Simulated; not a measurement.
## BaC2: what symmetry allows forces and stress to be

```xyz
3
Lattice="2.5387 1.4657 2.5590 -2.5387 1.4657 2.5590 0.0000 -2.9314 2.5590" Properties=species:S:1:pos:R:3 pbc="T T T"
Ba    0.0000    0.0000    0.0000
C     0.0000    0.0000    4.5285
C     0.0000    0.0000    3.1487
```

Level of theory: DFT PBE, scalar-relativistic, plane waves, PAW.

Cutoff 420 eV; k points 9×9×9 on the computed 3-atom cell (Γ-centred); Gaussian smearing, width 0.02 eV; no spin polarisation.

This distorted cell has space group R-3m, with 12 operations.

**Question.** Without a calculation: in which directions can each atom feel a force?

**Answer.** A force must be left unchanged by every operation that keeps its atom in place, so it lies in the space that those operations leave fixed. Atoms that the group maps onto each other feel forces of one size.
```csv
atom,site symmetry,operations at the site,equivalent to atom,allowed force (Cartesian)
Ba1,-3m,12,1,none
C2,3m,6,2,"along (0.00, 0.00, 1.00)"
C3,3m,6,2,"along (0.00, 0.00, 1.00)"
```

That leaves 1 independent force component of 9. A relaxation in this cell that keeps the symmetry moves the atoms in these directions alone.

**Question.** And the stress tensor?

**Answer.** It must be invariant under the point group, which leaves 2 independent components: yz, xz, xy vanish; xx = yy.

**Question.** Do the computed values obey this?

**Answer.** Yes. Forces (eV/Å):
```
Ba1  0.000  0.000  0.000
C2   0.000  0.000 -5.881
C3   0.000  0.000  5.881
```

Stress (GPa, compression positive, xx yy zz yz xz xy): 2.43 2.43 -22.87 0.00 0.00 0.00. The program imposes the same operations on density, forces and stress, so this confirms the analysis and is no independent test of the calculation.

The PBE single point behind this (3 atoms in its input) needed 3.5 s on one thread (processor not recorded). The program was a development build.
